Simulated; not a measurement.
## YSb under changes of volume

One of the cells (29.647 Å³/atom); the others are scaled copies at fixed shape and fractional positions:

```xyz
2
Lattice="0.0000 3.0950 3.0950 3.0950 0.0000 3.0950 3.0950 3.0950 0.0000" Properties=species:S:1:pos:R:3 pbc="T T T"
Sb    0.0000    0.0000    0.0000
Y     3.0950    3.0950    3.0950
```

* Program: an electronic-structure code
* Functional: r2SCAN
* Potentials or basis: built-in PAW
* Cutoff: 500 eV (not typed: the program's choice for these potentials)
* k mesh: 8 × 8 × 8
* Occupations: fermi-dirac, width 0.05 eV
* Spin: no spin polarisation

```csv
volume (Å³/atom),energy over the lowest point (meV/atom),pressure (GPa)
27.868,30.83,5.2
28.461,14.81,3.5
29.054,4.73,2.0
29.647,0.00,0.6
30.240,0.09,-0.6
30.833,?,?
31.426,13.01,-2.8
```

**Question.** What does the run at 30.833 Å³/atom give?

**Answer.** Energy over the lowest point 4.55 meV/atom; pressure -1.8 GPa.

Worked out: A Birch-Murnaghan fit of order 3 (a polynomial in V^(-2/3)) to the other rows has its minimum at 29.93 Å³/atom with B0 = V·E''(V) = 63 GPa and B' = 4.1. It gives 4.57 meV/atom at 30.833 Å³/atom, against the run's 4.55, and -dE/dV = -1.8 GPa, against -1.8.

Energies are extrapolated to zero smearing.

Caveats: the PAW data sets come from PBE, with cores solved anew for the run's functional, which leaves a small shift of forces and pressure.

Timing: 7 timed runs behind this (r2SCAN single point; inputs of 2 atoms) took 2.8 to 3.5 s of wall time each (median 3.2 s), on one thread of Intel Xeon at 2.3 GHz. Launch command: `dft run input.yaml --threads 1 --pin off --max-ram 3584MiB --backend cpu --events-out ev --progress --plain --runs-dir out`. The hosts were shared, and the program was a development build.
